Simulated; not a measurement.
CsH:

```
Cs H
1.0
     3.81841    0.00000    0.00000
     0.00000    3.81841    0.00000
     0.00000    0.00000    3.81841
Cs H
1 1
Direct
  0.00000 0.00000 0.00000
  0.50000 0.50000 0.50000
```

The cell comes from a database or a generator and needn't be the stable form of this composition.

Base run:

```yaml
Program: an electronic-structure code
Functional: PBE
Potentials_or_basis: all-electron LAPW, scalar-relativistic
Cutoff: 91 eV (chosen from the basis error)
Basis_error_allowed: 0.002 eV/atom
k_mesh: 4 × 4 × 4
Occupations: fermi-dirac, width 0.04 eV
Spin: no spin polarisation
```

Its results: band gap on the k mesh 2.67 eV, indirect (least direct gap 2.76 eV); pressure 0.4 GPa.

Problem. The run is repeated on the same cell with these changes: k mesh from 4 × 4 × 4 to 5 × 5 × 5. What comes out?

Solution. Band gap on the k mesh 3.35 eV, indirect (least direct gap 3.42 eV); pressure 0.4 GPa.

Caveats: spin-orbit coupling is left out, which moves the levels of the heavy elements; an odd mesh through Γ misses points on the zone boundary, where band edges often lie (some runs).

Of two timed runs behind this (PBE single point; inputs of 2 atoms), the shorter took 0.93 s of wall time and the longer 0.94 s, on one thread of Intel Xeon 6975P-C (Granite Rapids). The hosts were shared, and the program was a development build.
